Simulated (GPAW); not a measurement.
Here is a GPAW 26.7.0 calculation.

Contents of run.py:

```python
from ase import Atoms
from ase.eos import EquationOfState
from ase.io import Trajectory
from ase.units import GPa
from gpaw import GPAW, PW

atoms = Atoms(['Pb', 'Te'],
              cell=[[0.0, 3.231, 3.231],
                    [3.231, 0.0, 3.231],
                    [3.231, 3.231, 0.0]],
              scaled_positions=[[0.0, 0.0, 0.0],
                                [0.5, 0.5, 0.5]],
              pbc=True)

traj = Trajectory('eos.traj', 'w')
volumes, energies = [], []
for x in [0.94, 0.96, 0.98, 1.0, 1.02, 1.04, 1.06]:
    a = atoms.copy()
    a.set_cell(atoms.cell * x**(1 / 3), scale_atoms=True)
    calc = GPAW(mode=PW(600),
                xc='MGGA_X_R2SCAN+MGGA_C_R2SCAN',
                kpts={'size': (6, 6, 6), 'gamma': True},
                occupations={'name': 'fermi-dirac', 'width': 0.05},
                nbands=19,
                convergence={'density': 1e-05, 'energy': 1e-05},
                maxiter=150,
                txt=f'eos-{x:.2f}.txt')
    a.calc = calc
    energies.append(a.get_potential_energy(force_consistent=True))
    volumes.append(a.get_volume())
    p = -a.get_stress()[:3].mean() / GPa
    calc.write(f'eos-{x:.2f}.gpw')
    traj.write(a)
    print(f'{x:.2f} {volumes[-1]:10.4f} A^3 {energies[-1]:14.6f} eV {p:9.3f} GPa', flush=True)

v0, e0, B = EquationOfState(volumes, energies, eos='birchmurnaghan').fit()
print(f'V0 = {v0:.4f} A^3, E0 = {e0:.6f} eV, B0 = {B / GPa:.2f} GPa')
```

Potentials or basis: GPAW PAW data sets (gpaw-data 1.2.1), pw.

Command:

```sh
$ OMP_NUM_THREADS=1 python run.py
```

Predict the bulk modulus.

43 GPa (rough).

Predict the equilibrium volume.

34.73 Å³/atom (rough: see the caveat).

Energy against volume, from the lowest point:
```
volume (Å³/atom)  energy (meV/atom)
          31.706              40.97
          32.380              23.64
          33.055              11.36
          33.730               3.64
          34.404               0.00
          35.079               0.02
          35.753               3.35
```

Caveat: the PAW data sets were made with another functional, which shifts forces and pressure a little. Spin-orbit coupling is left out, which matters for the levels of Pb, Te.

Cost: the r2SCAN equation of state behind this (2 atoms in its input) took 5.7 min of wall time on one thread of AMD EPYC 9R14 (Zen 4). The host was shared with other jobs.
